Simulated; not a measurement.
**TlSbTe$_{2}$: stiffness from a series of strains**

```
CELL_PARAMETERS angstrom
2.21250 1.27739 7.76767
-2.21250 1.27739 7.76767
0.00000 -2.55477 7.76767
ATOMIC_POSITIONS crystal
Tl 0.00000 0.00000 0.00000
Sb 0.50000 0.50000 0.50000
Te 0.24300 0.24300 0.24300
Te 0.75700 0.75700 0.75700
```

Atoms are numbered in the order listed.

The cell is COD entry 2310909, as deposited and not checked against the literature; nothing was relaxed.

No spin–orbit coupling, which matters for the heavy atoms here.

These are results of DFT, PBEsol, all-electron LAPW, scalar-relativistic, not measurements.

Settings: a Γ-centred 9×9×9 k mesh, Fermi–Dirac smearing of 0.05 eV, basis error target 1 meV/atom, no spin polarisation.

The strain is applied along the Cartesian axes of the cell as listed (the other components stay zero). Fractional coordinates are held (clamped ions).

σ is the change of stress from the unstrained cell, whose pressure is -1.09 GPa (positive in compression); in σ tension is positive, so slopes are stress–strain coefficients at that pressure.

Only quantities that a quadratic follows smoothly over the whole series are listed; rougher ones are left out.

```tsv
εzz	σzz (GPa)	σxx (GPa)
-0.0200	-1.21	-0.66
-0.0100	-0.59	-0.32
0.0000	0.00	0.00
0.0200	1.13	0.58
```

(1) Fit the series and read off the stiffness at zero strain.

(2) One run, at εzz = 0.0100, is withheld. Predict its row.

Answers

(1) Least-squares fits y = p0 + p1 x + p2 x² to the rows give σzz (GPa): p1 = 58.5, p2 = -100; σxx (GPa): p1 = 31, p2 = -100. So C33 = 58 GPa and C13 = 31 GPa, for these axes.

(2) The fits give 0.58, 0.30; the run gave 0.57, 0.30.

Run times: 5 timed runs behind this (inputs of 4 atoms) took 2 to 2.7 min of wall time each (median 2.2 min), on one thread of AMD EPYC 7R43 (Zen 3) or Arm Neoverse V1. Launch command: `dft run input.yaml --threads 1 --pin off --max-ram 4096MiB --backend cpu --events-out ev --progress --plain --runs-dir out`. The hosts were shared, so the times are rough. The program was a development build.
